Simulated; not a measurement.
## In₃GaN₄: computed properties

These are results of DFT PBEsol, scalar-relativistic, plane waves, PAW, not measurements.

Cutoff 420 eV; k points 6×6×6 on the computed 16-atom cell (Γ-centred); Gaussian smearing, width 0.01 eV; no spin polarisation.

The structure is relaxed at this level of theory with its symmetry kept. Whether it is the stable form of this composition wasn't checked.

The structure is hexagonal, space group P6_3mc (No. 186). Conventional cell: a = 6.890 Å, b = 6.890 Å, c = 5.585 Å, α = 90.00°, β = 90.00°, γ = 120.00°. In (site symmetry m) has 4 N at 2.13 to 2.17 Å as nearest neighbours. Ga (site symmetry 3m) has 4 N at 1.94 to 1.97 Å as nearest neighbours. N (site symmetry m) has 1 Ga at 1.97 Å and 3 In at 2.16 to 2.17 Å as nearest neighbours. N (site symmetry 3m) has 1 Ga at 1.94 Å and 3 In at 2.13 Å as nearest neighbours.

| Quantity | Value |
| --- | --- |
| Volume per atom | 14.35 Å³ |
| Formation energy from the elements' standard states (uncorrected) | -0.127 eV/atom |
| Kohn–Sham band gap | 0.09 eV, direct at Γ |
| Löwdin character of the top 1 eV of the valence band | N 2p 87 %, In 5p 7 % |
| Löwdin character of the lowest 1 eV of the conduction band | N 2p 38 %, N 2s 24 %, In 5s 23 % |
| Electron masses at the edge by Cartesian direction of the standard setting (m_e; degenerate bands sorted by energy; no spin-orbit coupling) | x: 0.022; y: 0.022; z: 0.027 |
| Hole masses at the edge by Cartesian direction of the standard setting (m_e; degenerate bands sorted by energy; no spin-orbit coupling) | x: 2.8, 0.028; y: 2.9, 0.028; z: 2.0, 2.0 |
| Bulk modulus | 146 GPa |
| Its pressure derivative | 4.6 |

Cost: 11 runs of about 13 core-minutes in all, on AMD EPYC 9R45 (Zen 5) (shared hosts).